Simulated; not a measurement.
# Strain response of CoSn$_{2}$

These are results of an electronic-structure code, DFT PBE, scalar-relativistic, plane waves, PAW, not measurements. Settings: 420 eV cutoff, 6×6×8 k-mesh, Gaussian smearing of 0.10 eV, no spin polarisation.

Starting point, cell and atoms relaxed:

```
CELL_PARAMETERS angstrom
6.38054 0.00000 0.00000
0.00000 6.38054 0.00000
0.00000 0.00000 5.48216
ATOMIC_POSITIONS crystal
Co 0.00000 0.00000 0.25000
Co 0.00000 0.00000 0.75000
Co 0.50000 0.50000 0.75000
Co 0.50000 0.50000 0.25000
Sn 0.16616 0.66616 0.00000
Sn 0.33384 0.16616 0.00000
Sn 0.33384 0.83384 0.50000
Sn 0.16616 0.33384 0.50000
Sn 0.66616 0.16616 0.50000
Sn 0.83384 0.66616 0.50000
Sn 0.83384 0.33384 0.00000
Sn 0.66616 0.83384 0.00000
```

Deformation: uniaxial strain along c, with the lengths of a and b and the atoms relaxed and the angles held, all within the symmetry that the strain leaves. Energies are extrapolated to zero smearing. On this cell's mesh the reference holds a stress of up to 0.13 GPa.

```tsv
strain (%)	ΔE (meV/atom)	a (Å)	b (Å)	c (Å)
-4.0	17.4	6.439	6.439	5.263
-2.0	4.3	6.408	6.408	5.373
+0.0	0.0	6.381	6.381	5.482
+2.0	3.3	6.351	6.351	5.592
+4.0	12.7	6.324	6.324	5.701
```

**Question.** What stiffness (1/V) d²E/dε² at zero strain does a cubic fit over all points give?

**Answer.** A cubic fit gives (1/V) d²E/dε² = 162 GPa at zero strain (Young's modulus along this axis, angles held).

**Question.** How does the free axis a answer a small strain?

**Answer.** Between the innermost points its strain is -0.22 times the applied one.

Wall-clock times with 12 atoms in the input, where recorded: PBE single point, 59 s; PBE cell relaxation (4 runs), 5.5 to 7.9 min each. They ran on one thread of Intel Xeon at 2.7 GHz. Launch command: `dft run input.yaml --threads 1 --pin off --max-ram 2560MiB --backend cpu --events-out ev --progress --plain --runs-dir out`. The times give a sense of scale, and aren't a controlled comparison. The hosts were shared with other jobs. The program was a development build.
